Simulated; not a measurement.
Theory: DFT PBE, scalar-relativistic, plane waves, PAW. All cells share a 420 eV cutoff and Γ-centred k meshes spaced at most about 0.3 Å⁻¹ (about 0.25 or finer for metals, 2π included). Spin is collinear.

These are static total energies at zero pressure.

Two relaxed structures of Sr₂RuO₄:

A. (parallel moments up to 3.3 μB)

```
Sr Ru O
1.0
     6.27876    0.00000    0.00000
    -3.13938    5.43757    0.00000
     0.00000    0.00000    5.70883
Sr Ru O
2 1 4
Direct
  0.33333 0.66667 0.50000
  0.66667 0.33333 0.50000
  0.00000 0.00000 0.00000
  0.33333 0.66667 0.11861
  0.33333 0.66667 0.88139
  0.66667 0.33333 0.88139
  0.66667 0.33333 0.11861
```

B. (parallel moments up to 1.2 μB)

```
Sr Ru O
1.0
     4.30466    0.00000    0.00000
    -2.15233    3.72795    0.00000
     0.00000    0.00000    7.18468
Sr Ru O
2 1 4
Direct
  0.33333 0.66667 0.80273
  0.66667 0.33333 0.19727
  0.00000 0.00000 0.50000
  0.00000 0.00000 0.00000
  0.50000 0.00000 0.50000
  0.00000 0.50000 0.50000
  0.50000 0.50000 0.50000
```

Question: Which form is favoured at zero pressure, and by what margin per atom?

Answer: B is lower, by 1.19 eV/atom. A has space group P6/mmm (No. 191), 27.8 Å³/atom and no gap on its mesh; B has space group P-3m1 (No. 164), 16.5 Å³/atom and no gap. Counting O atoms around Ru and Sr (those within 1.25 times the shortest such distance or 1.15 times the sum of covalent radii; a plus sign parts nearer from farther groups; the shortest distance is added where it is long for a bond), A has Sr 2, Ru 12 from 3.7 Å and B has Sr 3+3, Ru 6. A holds O–O pairs (shortest 1.35 Å, as in superoxide); in B the shortest O–O distance is 2.15 Å. The denser one is the lower, and pressure would at first widen the difference. In A, around Sr lie 2 O at 2.18 Å; around Ru lie 12 O at 3.69 Å (long contacts); O is surrounded by 1 O at 1.35 Å, 1 Sr at 2.18 Å, 1 Sr at 3.53 Å, 3 O at 3.63 Å and 3 Ru at 3.69 Å. In B, Sr is surrounded by 3 O at 2.50 Å, 3 O at 2.86 Å and 3 Ru at 3.30 Å; around Ru lie 6 O at 2.15 Å and 6 Sr at 3.30 Å; around O on a site of symmetry -3m lie 6 Sr at 2.86 Å; 1 more site not described. Both come from invented guesses. The lowest form computed isn't among them: it has space group I4/mmm (No. 139), 13.9 Å³/atom, is reached from a cell as deposited in COD and lies 1.18 eV/atom below the best shown. The two hold different spin states, and a Hubbard U can change their order.

The magnetic state reached may not be the lowest. Cells relaxed within their symmetry can be saddle points. Some candidate types were left out of the draw beforehand, so a known form may be missing.

The preference for B chiefly reflects Ru–O bonding, which A almost entirely lacks. In A the nearest oxygens lie 3.69 Å from Ru, leaving the metal practically unbound in an open framework of Sr and O–O pairs. The large moment probably belongs to nearly atomic Ru 4d states. Breaking the O–O bonds and reducing oxygen towards oxide lets B gain Ru 4d–O 2p covalency and a larger Madelung energy.

B is still a poor host for Ru. Its six oxygens form a flat hexagon rather than an octahedron, and in a regular hexagon the Ru–O and O–O distances must be equal. At 2.15 Å the former is stretched and the latter very short for non-bonded oxide ions, so neither can be relieved without worsening the other. This conflict probably explains much of the 1.18 eV/atom by which B lies above the I4/mmm form, the symmetry of the known layered perovskite with octahedral Ru. The A–B difference therefore ranks two unfavourable bonding arrangements, not plausible competing polymorphs of Sr₂RuO₄.
